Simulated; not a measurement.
# InGaP2: an axial (c/a) deformation path

An exercise on one series of results from a longer session: the logs are not shown, and one member is left open.

Method: DFT r2SCAN, scalar-relativistic, plane waves, PAW.

### The starting structure

The structure is trigonal, space group R3m (No. 160). Conventional cell: a = 4.055 Å, b = 4.055 Å, c = 19.903 Å, α = 90.00°, β = 90.00°, γ = 120.00°. In (site symmetry 3m) is surrounded by 4 P at 2.52 to 2.58 Å. Ga (site symmetry 3m) has 4 P at 2.38 to 2.45 Å as nearest neighbours. P (site symmetry 3m) is surrounded by 1 Ga at 2.38 Å and 3 In at 2.52 Å. P (site symmetry 3m) is surrounded by 3 Ga at 2.45 Å and 1 In at 2.58 Å.

Coordinates:

```
CELL_PARAMETERS angstrom
2.02737 1.17050 6.63434
-2.02737 1.17050 6.63434
0.00000 -2.34101 6.63434
ATOMIC_POSITIONS crystal
In 0.50025 0.50025 0.50025
Ga 0.00022 0.00022 0.00022
P 0.11958 0.11958 0.11958
P 0.62996 0.62996 0.62996
```

It goes back to an entry of the Materials Project, which need not be the stable form.

No relaxation comes first: the listed cell is the starting point.

The first run:

At fixed volume and fractional coordinates, lengths along (0.000, 0.000, 1.000) are scaled against those across it; ρ is that ratio over its starting value.

input.yaml reads:

```yaml
crystal:
  lattice:
    - [2.1402298584, 1.2356622848, 5.9531093046]
    - [-2.1402298584, 1.2356622848, 5.9531093046]
    - [0.0, -2.4713245697, 5.9531093046]
  atoms:
    - { symbol: In, position: [0.500247, 0.500247, 0.500247] }
    - { symbol: Ga, position: [0.000219, 0.000219, 0.000219] }
    - { symbol: P, position: [0.119575, 0.119575, 0.119575] }
    - { symbol: P, position: [0.629958, 0.629958, 0.629958] }
basis:
  ecutwfc: 500
kpoints:
  mp_grid: { grid: [12, 12, 12] }
hamiltonian:
  xc: r2scan
scf:
  occupations: { method: gaussian, width: 0.05 }
output:
  forces: true
  stress: true
  eigenvalues: true
```

Launch:

```
dft run input.yaml --threads 1 --pin off --max-ram 2560MiB --backend cpu --events-out ev --progress --plain --runs-dir out
```

Among the steps run: At ρ = 0.850; ρ = 1.200; Point ρ = 0.920; ρ = 1.100; ρ = 0.960; ρ = 1.050; At ρ = 0.800.

One of the session's tables, all rows but one given; the rest of the session is left out.

It belongs to the step «The scan collected». Collected from the runs (energy zero: the undisturbed cell):

```
    ρ  ΔE (meV/atom)  pressure (GPa)  gap on the mesh (eV)
0.800          435.5             5.1                  0.47
0.850          218.5             1.7                  0.64
0.920              ?               ?                     ?
0.960           12.5            -1.7                  0.90
1.000            0.0            -1.9                  0.95
1.050           15.9            -1.7                  0.89
1.100           58.5            -1.1                  0.67
1.200          198.7             1.1                  0.00
```

Estimate the missing values for ρ = 0.920.

Worked estimate for «ΔE (meV/atom)». A straight line through the neighbours (0.850, 218.5) and (0.960, 12.5) gives 218.5 + (12.5 − 218.5) × (0.920 − 0.850) / (0.960 − 0.850) = 87.4; a parabola fitted to 4 rows on both sides gives 47.5.

As computed: ΔE (meV/atom): 53.6; pressure (GPa): -1.0; gap on the mesh (eV): 0.82. In «ΔE (meV/atom)» the line misses by +33.8 and the parabola by -6.1.

Where the gap reads zero, the mesh chosen for the insulator is on the coarse side.

Cost: 7 of the runs behind this (r2SCAN single point; inputs of 4 atoms) needed 87 s to 2.3 min of wall time each (median 1.7 min), on one thread of Arm Neoverse V1. The hosts were shared, and the program was a development build.
